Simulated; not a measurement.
**GaP: zone-centre modes under pressure**

GaP, F-43m, a = 5.391 Å. The program: LDA, PAW, 420 eV, Γ-centred 8×8×8 mesh on 2 atoms, fixed occupations; no spin polarisation. Cell and atoms are relaxed at each pressure with the symmetry kept; optical modes at Γ by linear response, in cm⁻¹, the highest, without the LO field.

```
P (GPa) V (Å³/atom)     ω1
      0       19.588  364.9
      5       18.640  387.4
     11       17.755  410.8
     22       16.544      ?
```

**Question.** Get the mode's Grüneisen parameter γ = −d ln ω/d ln V from the other rows and predict the missing frequency.

**Answer.** ln(V/V0) = 0.0000, -0.0496, -0.0982, -0.1689; a line through ln(ω/ω0) of the 3 known rows gives ω1: γ = 1.207, predicted 447.4, computed 446.6. The miss is 0.2 %, or 1 % of the shift under pressure, so a constant γ serves at that level.

The mesh isn't the same in all rows (8×8×8, 10×10×10).

Timing: 4 timed runs behind this (LDA phonon) took 51 to 78 s of wall time each, on one thread of Arm Neoverse V1. The hosts were shared with other jobs. The program was a development build.
